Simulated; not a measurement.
**What moves the field gradients of Li₂H₆PtO₆?**

Cell of run 1: a Materials Project structure (computed, not necessarily an observed phase), taken as it stands.

```cif
data_Li2H6PtO6
_symmetry_space_group_name_H-M 'P-3'
_symmetry_Int_Tables_number 147
_cell_length_a 5.5047
_cell_length_b 5.5047
_cell_length_c 4.8248
_cell_angle_alpha 90.000
_cell_angle_beta 90.000
_cell_angle_gamma 120.000
loop_
_atom_site_label
_atom_site_type_symbol
_atom_site_symmetry_multiplicity
_atom_site_Wyckoff_symbol
_atom_site_fract_x
_atom_site_fract_y
_atom_site_fract_z
Li Li 2 d 0.3333 0.6667 0.9440
H H 6 g 0.6538 0.7757 0.3852
Pt Pt 1 a 0.0000 0.0000 0.0000
O O 6 g 0.6879 0.6872 0.2258
```

One atom of each set is listed.

All runs are DFT with the program (plane waves and PAW, scalar-relativistic unless spin–orbit coupling is named, Γ-centred meshes, Fermi–Dirac smearing where given) in this cell.

Run 1: PBE, atoms as given; 420 eV, 5×5×5 k-points, smearing 0.02 eV.
Run 2: r2SCAN, atoms as given; 500 eV, 5×5×5 k-points, smearing 0.02 eV.
Run 3: PBE with spin–orbit coupling, atoms as given; 420 eV, 5×5×5 k-points, smearing 0.02 eV.

```tsv
run	H V_zz (η)	Pt V_zz (η)	O V_zz (η)
1	3.91 (0.08)	1.27 (0.00)	-13.32 (0.72)
2	?	?	?
3	3.91 (0.08)	0.86 (0.00)	-13.15 (0.73)
```

V_zz in 10²¹ V/m²; 3 of the 4 sets of like atoms are followed.

**Question.** Estimate the row of run 2.

**Answer.** H: 3.83 (0.08); Pt: 1.95 (0.00); O: -13.70 (0.72). It lies nearest to run 1, from whose tensors on these sites it differs by 0.69 at most (largest principal value of the difference, on Pt). Taken one at a time, the functional (r2SCAN with its higher cutoff) moves the tensors on these sites by up to 0.69 (largest principal value of the change, on Pt), spin–orbit coupling by 0.41 (Pt).

With these PAW files V_zz is typically within 2 to 3 % of all-electron values, but misses above 10 % occur on Pt. In run 2 the atoms aren't at the calculated equilibrium (largest force 0.49 eV/Å). The cell isn't the equilibrium one in run 2 (calculated pressure -5 GPa), and the entry's cell may itself be off.

Time and hardware: 3 timed runs behind this (inputs of 15 atoms) needed 17 to 86 s of wall time each, on one thread of AMD EPYC 7R43 (Zen 3). Launch command: `dft run input.yaml --threads 1 --pin off --max-ram 2560MiB --backend cpu --events-out ev --progress --plain --runs-dir out`. The hosts were shared, and the program was a development build.
